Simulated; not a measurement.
LaAl2Ge2

The computed numbers are results of HSE06, scalar-relativistic (no spin polarisation) in a plane-wave PAW code at 420 eV, 6×6×4 k-mesh, Gaussian smearing of 0.05 eV. The datasets are the program's generated set soft_2.

```
CELL_PARAMETERS angstrom
4.30734 0.00000 0.00000
-2.15367 3.73027 0.00000
0.00000 0.00000 7.00231
ATOMIC_POSITIONS crystal
La 0.00000 0.00000 0.00000
Al 0.33333 0.66667 0.63805
Al 0.66667 0.33333 0.36195
Ge 0.33333 0.66667 0.27115
Ge 0.66667 0.33333 0.72885
```

The chain of runs began from a cell as deposited in COD, expanded in volume.

The volume is at zero pressure for this level.

The cell has space group P-3m1 (read at 0.01 Å). In it the stress is -0.08, -0.08, -0.05, 0.00, 0.00, 0.00 GPa and the largest force component 0.003 eV/Å. Each change below starts from this cell, without further relaxation. Stress is in GPa, positive in compression, in the order xx, yy, zz, yz, xz, xy; energies are counted from the cell above and are free energies with the smearing's entropy, which match forces and stress in a metal.

Q: What happens when atom 3 (Al) is moved by 0.02 Å along z?

A: The energy changes by 1.3 meV per cell, and the force on it along the shift is -0.129 eV/Å (−F/u = 6.47 eV/Å²). Stress: -0.13, -0.13, 0.15, 0.00, 0.00, 0.00.
```tsv
atom	Fx (eV/Å)	Fy	Fz
La1	0.000	0.000	0.031
Al2	0.000	0.000	0.012
Al3	0.000	0.000	-0.129
Ge4	0.000	0.000	0.014
Ge5	0.000	0.000	0.073
```
In a harmonic crystal the energy would rise by −½F·u = ½ × 6.47 × 0.02² eV = 1.3 meV, which matches.

Q: What stress follows from an engineering strain of 3 % in yz, atoms carried along?

A: 0.63, -0.64, 0.02, -1.82, 0.00, 0.00 GPa; the energy changes by 19.3 meV per cell.
```tsv
atom	Fx (eV/Å)	Fy	Fz
La1	0.000	0.000	0.000
Al2	0.000	0.083	-0.007
Al3	0.000	-0.083	0.007
Ge4	0.000	0.014	0.011
Ge5	0.000	-0.014	-0.011
```
The change of the stress over the strain gives a clamped-atom stiffness of about 61 GPa for this component.

Scalar-relativistic only: spin–orbit splittings of the heavy atoms' levels are missing. The cell is a metal with an odd number of electrons, and spin polarisation wasn't tried. Pressures of hybrids are less tightly converged. For a metal under a hybrid functional this mesh is coarse.

The response to the Al shift follows the geometry of the Al–Ge network. The displaced atom moves towards the Ge directly above it along c, and that Ge takes up the largest reaction, 0.073 eV/Å. The three other Al–Ge bonds lie nearly in the layer, so a shift along z mainly bends them and the Ge they share feels only 0.014 eV/Å. This fits directional, polar-covalent Al–Ge bonding, with La mainly an electron donor. Counting La as trivalent leaves one electron more than the closed-shell Zintl count for this structure type, consistent with the metallic state.

Under yz shear, the opposite xx and yy stresses are the coupling that trigonal symmetry allows and hexagonal symmetry would forbid. La stays force-free because it sits on an inversion centre, whereas the Al atoms are left with sizeable forces along y. Letting them relax would lower the shear stiffness, so 61 GPa is an upper bound on the relaxed value at this level. The positive curvatures cover only these two distortions and don't establish dynamical stability.

Time and hardware: 3 timed runs behind this (HSE06 single point; inputs of 5 atoms) took 86 s to 8.6 min of wall time each, on 4 threads of Arm Neoverse V1. Launch command: `dft run input.yaml --threads 4 --pin off --max-ram 8192MiB --backend cpu --events-out ev --progress --plain --runs-dir out`. The hosts were shared with other jobs. The program was a development build.
